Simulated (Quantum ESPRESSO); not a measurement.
Something may be wrong with this Quantum ESPRESSO 7.5 calculation of SnS.

pw.in

```
&CONTROL
  calculation = 'scf'
  prefix = 'pwscf'
  outdir = './tmp'
  pseudo_dir = './pseudo'
  tprnfor = .true.
  tstress = .true.
  disk_io = 'low'
/
&SYSTEM
  ibrav = 0
  nat = 2
  ntyp = 2
  ecutwfc = 90
  nbnd = 16
  input_dft = 'XC-000I-000I-110L-131L-000I-000I'
  occupations = 'fixed'
/
&ELECTRONS
  conv_thr = 4d-10
  electron_maxstep = 100
  mixing_beta = 0.5
/
ATOMIC_SPECIES
Sn   118.7100 Sn.upf
S     32.0600 S.upf
CELL_PARAMETERS angstrom
   0.0000000000    2.9000000000    2.9000000000
   2.9000000000    0.0000000000    2.9000000000
   2.9000000000    2.9000000000    0.0000000000
ATOMIC_POSITIONS crystal
Sn     0.5064680000    0.4896440000    0.5095170000
S      0.0400320000   -0.0108060000   -0.0164470000
K_POINTS automatic
8 8 8
```

Potentials or basis: PseudoDojo 0.5 SR PBE standard.

Run with:

```sh
$ OMP_NUM_THREADS=1 pw.x -in pw.in > pw.out
```

pw.out:

```text
This program is part of the open-source Quantum ESPRESSO suite
     for quantum simulation of materials; please cite
         "P. Giannozzi et al., J. Phys.:Condens. Matter 21 395502 (2009);
         "P. Giannozzi et al., J. Phys.:Condens. Matter 29 465901 (2017);
         "P. Giannozzi et al., J. Chem. Phys. 152 154105 (2020);
     in publications or presentations arising from this work. More details at

 %%%%%%%%%%%%%%%%%%%%%%%%%%%%%%%%%%%%%%%%%%%%%%%%%%%%%%%%%%%%%%%%%%%%%%%%%%%%%%
     Error in routine card_kpoints (1):
      end of file while reading automatic k points
 %%%%%%%%%%%%%%%%%%%%%%%%%%%%%%%%%%%%%%%%%%%%%%%%%%%%%%%%%%%%%%%%%%%%%%%%%%%%%%

     stopping ...
```

How did it end, and where is the flaw?

The program refused the input. The input holds a flaw that was put in on purpose: k-point card without the shift.

The OLYP band structure behind this (2 atoms in its input) lasted 0.01 s of wall time on one thread of Arm Neoverse V2. The host was shared with other jobs.
